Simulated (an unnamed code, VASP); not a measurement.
**H in VASP and in the unnamed code**

```xyz
1
Lattice="2.6496 0.0000 0.0000 0.0000 2.6496 0.0000 0.0000 0.0000 0.9805" Properties=species:S:1:pos:R:3 pbc="T T T"
H     0.0000    0.0000    0.4902
```

Alike in both runs: task relaxation of cell and atoms; functional PBE; k mesh 10 × 10 × 26; occupations fermi-dirac, width 0.05 eV; no spin polarisation.

|  | VASP | unnamed code |
| --- | --- | --- |
| version | VASP 6.6.1 | unnamed code |
| potentials or method | VASP PAW PBE potentials, release 54 (H) | unnamed-code PAW |
| plane-wave cutoff (eV) | 900 | 420 |
| valence electrons in the cell | 1 | 1 |

```tsv
	VASP	unnamed code	unnamed code less VASP
gap on the k mesh at the Fermi level, each at its own relaxed structure (eV)	none	none	-
relaxed volume (Å³/atom)	11.15	11.49	+0.341
relaxed cell length with the largest relative difference (Å)	3.363	3.413	+0.0503
energy change over the relaxation (meV/atom)	-19	-20	-0.5
```

A gap of «none» marks a metal or a gap that the smearing closes.

Caveats: the volume moved by over 15 %; the plane-wave basis is chosen anew once the cell has moved, so the energies of steps on either side of that aren't comparable (unnamed code).

How long it took:

- unnamed code: 11 s of wall time on 2 threads of an Arm Neoverse V2, started by `dft run input.yaml --threads 2 --pin off --max-ram 5632MiB --backend cpu --events-out ev --progress --plain --runs-dir out`.

Each run was timed once on a shared host, so it is rough. The unnamed code's time covers its whole relaxation, of 17 steps. The unnamed code was a development build.
